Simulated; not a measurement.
CaGaSiH: an elastic constant from a strain scan

All numbers below come from DFT PBE, scalar-relativistic, plane waves, PAW. Cutoff 420 eV, Γ-centred 9×9×8 k-points, Gaussian smearing of 0.03 eV. No spin polarisation. Energies are free energies at this smearing, counted from the undisturbed cell; pressure is positive in compression.

The starting cell (as given, not relaxed at this level; it stands at 0.1 GPa, and it needn't be the usual structure):

```
CELL_PARAMETERS angstrom
4.09110 0.00000 0.00000
-2.04555 3.54300 0.00000
0.00000 0.00000 4.76280
ATOMIC_POSITIONS crystal
Ca 0.33333 0.66667 0.00000
Ga 0.00000 0.00000 0.55680
Si 0.66667 0.33333 0.43370
H 0.00000 0.00000 0.92500
```

The cell is strained by ε times the Voigt pattern (1, 1, 0, 0, 0, 0) (xx, yy, zz, yz, xz, xy; engineering shear) with fractional coordinates fixed. The cell holds 4 atoms in V0 = 69.04 Å³. The stress column is τ = (1/V0) dE/dε, got from the stress tensor σ (compression positive) at each point as −det(1 + εP) σ : P(1 + εP)⁻¹, with P the pattern as a tensor.

| ε | ΔE (meV/atom) | τ (GPa) |
| --- | --- | --- |
| -0.0200 | ? | ? |
| -0.0100 | 2.379 | -4.253 |
| 0.0000 | 0.000 | -0.218 |
| 0.0050 | 0.397 | 1.670 |
| 0.0150 | 4.127 | 5.203 |

Task: Which combination of elastic constants does this scan measure, and how large is it?

Result: For small ε, τ = τ0 + Kε with K = pᵀCp, which for this pattern is C11 + C22 + 2 C12 in the Cartesian frame shown. The parabola through τ at ε = -0.0100, 0 and 0.0050 has slope K = 386 GPa at zero. The energies per cell, E = NΔE, of the same two points give K = 2[E(ε₊)/ε₊ − E(ε₋)/ε₋]/[(ε₊ − ε₋)V0] = 393 GPa, in agreement. These are clamped-ion values.

Task: Predict the withheld row at ε = -0.0200 from the harmonic law, and compare.

Result: ΔE = V0(τ0 ε + Kε²/2)/N = 8.792 meV/atom and τ = -7.94 GPa. The calculation gives 9.291 meV/atom and -8.65 GPa: the energy lies 6 % above the harmonic value, as bonds stiffen under compression.

Forces appear on the atoms along this scan, and letting them relax would lower the energy and soften the response.

Timing: 5 of the runs behind this (PBE single point; inputs of 4 atoms) took 9.4 to 11 s of wall time each (median 9.6 s), on one thread (processor not recorded). The program was a development build.
